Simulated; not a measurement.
# La2NiO4 (I4/mmm): a single-point run

The task is a single-point run on La2NiO4 (I4/mmm). The structure is shown as the input types it.

Method: DFT r2SCAN, scalar-relativistic, plane waves, PAW.

**1. The structure to begin with**

Symmetry: I4/mmm, No. 139, tetragonal system. Conventional cell: a = 3.886 Å, b = 3.886 Å, c = 12.498 Å, α = 90.00°, β = 90.00°, γ = 90.00°. Around La (site symmetry 4mm) lie 5 O at 2.33 to 2.58 Å. Ni (site symmetry 4/mmm) is surrounded by 6 O at 1.94 to 2.21 Å. O (site symmetry mmm) has 2 Ni at 1.94 Å and 4 La at 2.58 Å as nearest neighbours. O (site symmetry 4mm) is surrounded by 1 Ni at 2.21 Å and 1 La at 2.33 Å.

Structure file:

```
CELL_PARAMETERS angstrom
-1.94276 1.94276 6.24892
1.94276 -1.94276 6.24892
1.94276 1.94276 -6.24892
ATOMIC_POSITIONS crystal
La 0.36377 0.36377 0.00000
La 0.63623 0.63623 0.00000
Ni 0.00000 0.00000 0.00000
O 0.50000 0.00000 0.50000
O 0.00000 0.50000 0.50000
O 0.17720 0.17720 0.00000
O 0.82280 0.82280 0.00000
```

**2. The run**

input.yaml

```yaml
crystal:
  lattice:
    - [-1.9427591653, 1.9427591653, 6.2489160875]
    - [1.9427591653, -1.9427591653, 6.2489160875]
    - [1.9427591653, 1.9427591653, -6.2489160875]
  atoms:
    - { symbol: La, position: [0.3637708279, 0.3637708279, 0.0] }
    - { symbol: La, position: [0.6362291721, 0.6362291721, 0.0] }
    - { symbol: Ni, position: [0.0, 0.0, 0.0], spin: 2.0 }
    - { symbol: O, position: [0.5, 0.0, 0.5] }
    - { symbol: O, position: [0.0, 0.5, 0.5] }
    - { symbol: O, position: [0.1771953568, 0.1771953568, 0.0] }
    - { symbol: O, position: [0.8228046432, 0.8228046432, 0.0] }
basis:
  ecutwfc: 500
  ecutrho_ratio: 4
kpoints:
  mp_grid: { grid: [10, 10, 10] }
hamiltonian:
  xc: r2scan
scf:
  occupations: { method: gaussian, width: 0.05 }
  convergence: { dr2_threshold: 1.0e-16 }
  max_iter: 75
output:
  forces: true
  stress: true
magnetization:
  spin_polarized: true
```

The run is started by

```console
dft run input.yaml --threads 4 --pin off --max-ram 8192MiB --backend cpu --events-out ev --progress --plain --runs-dir out
```

**Question.** How will this run end, and is anything wrong with its input?

The run converged and reported no error, with warnings (stability check not made). Convergence says nothing about whether the input makes sense.

In the input, scf.convergence.dr2_threshold is 1.0e-16. The risk: threshold needlessly tight. Once met, so tight a threshold does no harm; it costs cycles.

To check: delete scf.convergence.dr2_threshold (the default then holds).

Of two timed runs behind this (inputs of 7 atoms), the shorter took 75 s of wall time and the longer 97 s, on 4 threads of Arm Neoverse V2. The hosts were shared, and the program was a development build.
